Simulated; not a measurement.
Simulated. Plane-wave DFT: an element X is put into a periodic supercell of the crystal below and the atoms relax. X is one of the candidates, and is told by the neutral defect's formation energy over the elements (uncorrected), its moments where the run had spin, and its relaxed neighbours, eight at most.

```
cell
1.0
    -2.1359    2.1359    7.3095
     2.1359   -2.1359    7.3095
     2.1359    2.1359   -7.3095
Al La Si
2 2 2
Direct
  0.9584 0.9584 0.0000
  0.7084 0.2084 0.5000
  0.1248 0.6248 0.5000
  0.3748 0.3748 0.0000
  0.5418 0.0418 0.5000
  0.7918 0.7918 0.0000
```

- host atoms in supercell: 30
- functional: PBEsol
- wave cutoff: 420 eV
- k mesh: 3, 3, 3
- k shift: 0, 0, 0 mesh steps
- gaussian smearing: 0.05 eV
- start displacement: 0.03 angstrom
- electrons started on: no chosen atoms
- candidate elements: N, P, Se, Y, Nb, Ba
- found formation energy: 0.216 eV
- found largest move from host sites: 0.045 angstrom

| supercell vector | supercell times a (host cell vectors) | supercell times b (host cell vectors) | supercell times c (host cell vectors) |
| --- | --- | --- | --- |
| A | 2 | 1 | 3 |
| B | 1 | -2 | -1 |
| C | -1 | 1 | -1 |

```csv
change element,change kind,change place a (host cell vectors),change place b (host cell vectors),change place c (host cell vectors)
X,on La,1.1248,-1.3752,-0.5
```

| found neighbour element | found neighbour distance (angstrom) |
| --- | --- |
| Al | 3.203 |
| Al | 3.205 |
| Si | 3.218 |
| Al | 3.219 |
| Si | 3.219 |
| Al | 3.22 |
| Al | 3.223 |
| Al | 3.223 |

**Question.** Which element is X?

**Answer.** Y.

Caveats: one random start near the defect, so other minima are possible; the supercell is small.

Wall time of the runs: PBEsol single point (30 atoms), 6.7 s; PBEsol cell relaxation (6 atoms), 28 s; PBEsol relaxation (30 atoms), 1.7 min. They ran on 8 threads of Arm Neoverse V2. Launch command: `dft run input.yaml --threads 8 --pin off --max-ram 14336MiB --backend cpu --events-out ev --progress --plain --runs-dir out`. This isn't a like-for-like benchmark. The machines were shared, so the times are rough. The program was a development build.
